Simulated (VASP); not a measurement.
## CrBr2 under changes of volume

One of the cells (30.148 Å³/atom); the others are scaled copies at fixed shape and fractional positions:

```
Br Cr
1.0
     3.76947   -1.84318    0.00000
     3.76947    1.84318    0.00000
    -0.73166    0.00000    6.50877
Br Cr
2 1
Direct
  0.35423 0.35423 0.76677
  0.64577 0.64577 0.23323
  0.00000 0.00000 0.00000
```

The cell is a database's computed one.

| Item | Value |
| --- | --- |
| Program | VASP 6.6.1 |
| Functional | PBE |
| Potentials or basis | VASP PAW PBE potentials, release 64 (Br, Cr_pv) |
| Cutoff | 520 eV |
| k mesh | 8 × 8 × 4 |
| Occupations | fermi-dirac, width 0.05 eV |
| Spin | collinear spin, ferromagnetic start |
| Starting moments | [0.0, 0.0, 3.0] μB |

```tsv
volume (Å³/atom)	energy over the lowest point (meV/atom)	pressure (GPa)	largest force (eV/Å)
27.783	10.83	2.4	0.324
28.374	3.72	1.4	0.162
28.966	0.00	0.6	0.017
30.148	?	?	?
30.739	5.73	-1.5	0.373
31.330	12.32	-2.1	0.481
```

Q: What does the run at 30.148 Å³/atom give?

A: Energy over the lowest point 1.31 meV/atom; pressure -0.9 GPa; largest force 0.256 eV/Å.

Worked out: A Birch-Murnaghan fit of order 3 (a polynomial in V^(-2/3)) to the other rows has its minimum at 29.40 Å³/atom with B0 = V·E''(V) = 37 GPa and B' = 4.6 at fixed shape and positions, which overstates the stiffness. It gives 1.31 meV/atom at 30.148 Å³/atom, against the run's 1.31, and -dE/dV = -0.9 GPa, against -0.9.

Energies are extrapolated to zero smearing.

Caveats: this functional lacks dispersion, which binds the layers, so the pressure and a relaxed spacing across them are unreliable.

Timing: 6 timed runs behind this (PBE equation of state; inputs of 3 atoms) took 5.9 to 6.4 min of wall time each (median 6.2 min), on one MPI rank of Intel Xeon Platinum 8488C (Sapphire Rapids). Launch command: `mpirun -np 1 vasp_std > vasp.out`. The hosts were shared, so the times are rough.
